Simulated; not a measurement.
Free-standing chains of the atoms of InTe, named by their start (strip: triangular double chain, ladder: square double chain); atoms and period are relaxed, and energies count from relaxed bulk InTe (Fm-3m, 29.17 Å³/atom, gap on the mesh 0.00 eV).

Level of theory: DFT PBEsol, scalar-relativistic, plane waves, PAW.

Settings: cutoff 420 eV, Γ-centred mesh 1×1×12 on the computed 2-atom cell, Gaussian smearing of 0.05 eV; collinear spin from starting moments 0.5 0.5 μB.

Start (linear chain):

```yaml
crystal:
  lattice:
    - [9.00000, 0.00000, 0.00000]
    - [0.00000, 9.30000, 0.00000]
    - [0.00000, 0.00000, 5.54073]
  atoms:
    - { symbol: In, position: [0.50000, 0.50000, 0.00000] }
    - { symbol: Te, position: [0.50000, 0.50000, 0.50000] }
```

Q: Relax it.

A: The free energy falls by 7 meV/atom.

```
excess energy (eV per host atom)                      : 0.844
period (Å)                                            : 5.454
gap on the mesh (eV)                                  : 0
highest filled level or Fermi level under vacuum (eV) : 4.93
size of the moment (μB per cell)                      : 0.00
```

Relaxed structure:
```
In Te
1.0
     9.00000    0.00000    0.00000
     0.00000    9.30000    0.00000
     0.00000    0.00000    5.45358
In Te
1 1
Direct
  0.50000 0.50000 0.00000
  0.50000 0.50000 0.50000
```

Spin-orbit coupling is left out, which matters for the bands of heavy elements.

Each run keeps its start's symmetry and one magnetic start, so lower states can exist.

The run took 30 s on 2 threads of AMD EPYC 7R43 64-Core Processor (Zen 3), on a shared host, peak memory 0.76 GiB.